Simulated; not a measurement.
# CdI2: the effect of functional

The system is CdI2.

```
CELL_PARAMETERS angstrom
4.29985 0.00000 0.00000
-2.14992 3.72378 0.00000
0.00000 0.00000 6.94926
ATOMIC_POSITIONS crystal
I 0.66667 0.33333 0.75080
I 0.33333 0.66667 0.24920
Cd 0.00000 0.00000 0.00000
```

The cell isn't the ideal one: volume scaled by 1.04.

Alike in all runs:

| Quantity | Value |
| --- | --- |
| Program | unnamed code |
| Task | single point |
| Potentials or basis | built-in PAW |
| k mesh | 7 × 7 × 4 |
| Occupations | fermi-dirac, width 0.05 eV |
| Spin | no spin polarisation |

Question: One run gave: gap on the mesh 2.82 eV; pressure -0.3 GPa; largest force 0.16 eV/Å. Which functional did it use?
A. PBEsol
B. r2SCAN
C. LDA

Answer: B.

```tsv
functional	cutoff	gap on the mesh (eV)	pressure (GPa)	largest force (eV/Å)
LDA	420 eV (not typed: the program's choice for these potentials)	2.09	-2.9	0.42
PBEsol	420 eV (not typed: the program's choice for these potentials)	2.25	-1.6	0.29
r2SCAN	500 eV (not typed: the program's choice for these potentials)	2.82	-0.3	0.16
```

Caveats: odd divisions of the mesh miss points on the zone boundary, where band edges often lie, so the gap on the mesh can be too wide; spin-orbit coupling is left out, which moves the levels of the heavy elements; the PAW data sets come from PBE, with cores solved anew for the run's functional, which leaves a small shift of forces and pressure; this functional lacks dispersion, which binds the layers, so the pressure and a relaxed spacing across them are unreliable (some runs).

A k mesh can miss the band edges.

Runs at the PBE level aren't shown here.

Wall time of the runs with 3 atoms in the input: PBEsol single point, 3.3 s; LDA single point, 3.6 s; r2SCAN single point, 7.9 s. They ran on 2 threads of Intel Xeon at 2.7 GHz. Launch command: `dft run input.yaml --threads 2 --pin off --max-ram 5632MiB --backend cpu --events-out ev --progress --plain --runs-dir out`. This isn't a like-for-like benchmark. The hosts were shared with other jobs. The program was a development build.
